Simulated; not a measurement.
## Structure optimisation: beryllium, hcp

Method: DFT, r2SCAN, plane waves (500 eV) with PAW, scalar-relativistic. The PAW files were generated under PBE, with cores re-solved for the functional.

k-point mesh 16×16×9, Fermi-Dirac smearing 0.1 eV, no spin polarisation. Cell and atoms relax.

Starting structure:

```
CELL_PARAMETERS angstrom
2.28660 0.00000 0.00000
-1.14330 1.98025 0.00000
0.00000 0.00000 3.58330
ATOMIC_POSITIONS crystal
Be 0.33333 0.66667 0.25000
Be 0.66667 0.33333 0.75000
```

**Question.** The pressure at the start is -3.0 GPa. By how much does the volume change?

**Answer.** From 8.11 to 7.91 Å³ per atom, -2.5 %. The final cell has a = 2.265 Å, c = 3.561 Å (c/a = 1.573).

**Question.** How much energy does the relaxation gain?

**Answer.** 2.0 meV per atom.

Cost: the r2SCAN relaxation behind this (2 atoms in its input) took 14 s of wall time on one thread (processor not recorded). The program was a development build.
